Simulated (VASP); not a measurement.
Set up this calculation in VASP 6.6.1, as the native input.

* Task: Born charges and dielectric tensor
* Functional: LDA
* Potentials or basis: VASP PAW LDA potentials, release 64 (Ba_sv, O)
* Cutoff: 600 eV
* k mesh: 9 × 9 × 4
* Occupations: gaussian, width 0.02 eV
* Spin: no spin polarisation
* Further INCAR settings: ALGO = Normal; EDIFF = 1e-08; IBRION = 8; NSW = 1

The structure of BaO lies in POSCAR:

```
BaO
1.0
    3.7406700000      0.0000000000      0.0000000000
   -1.8703300000      3.2395100000      0.0000000000
    0.0000000000      0.0000000000      6.5194200000
Ba O
2 2
Direct
    0.3333300000      0.6666700000      0.2500000000
    0.6666700000      0.3333300000      0.7500000000
    0.0000000000      0.0000000000      0.5000000000
    0.0000000000      0.0000000000      1.0000000000
```

The cell comes from a database or a generator and needn't be the stable form of this composition.

One way to write it, as run:

INCAR

```
PREC = Accurate
ENCUT = 600
EDIFF = 1E-8
ISMEAR = 0
SIGMA = 0.02
LREAL = False
LASPH = True
NELM = 100
ALGO = Normal
ISIF = 2
LWAVE = False
LCHARG = False
LEPSILON = True
IBRION = 8
NSW = 1
```

KPOINTS

```
Automatic mesh
0
Gamma
  9 9 4
```

Potentials or basis: VASP PAW LDA potentials, release 64 (Ba_sv, O).

Launch:

```console
$ cat potpaw_LDA.64/Ba_sv/POTCAR potpaw_LDA.64/O/POTCAR > POTCAR
$ mpirun -np 1 vasp_std > vasp.out
```

It gave:

```
Band gap on the k mesh                                  : 2.31 eV, indirect (least direct gap 2.34 eV)
Electronic dielectric tensor (diagonal)                 : 4.64, 4.64, 4.99
Born charges (mean of the diagonal)                     : Ba +2.61; O -2.61 e
Highest phonon frequency at Γ, LO-TO splitting left out : 437 cm⁻¹
```

Caveat: spin-orbit coupling is left out, which moves the levels of the heavy elements; an odd mesh through Γ misses points on the zone boundary, where band edges often lie.

It took 34 min on 1 thread of Intel(R) Xeon(R) 6975P-C (Granite Rapids), with other jobs on the host, peak memory 0.81 GiB.
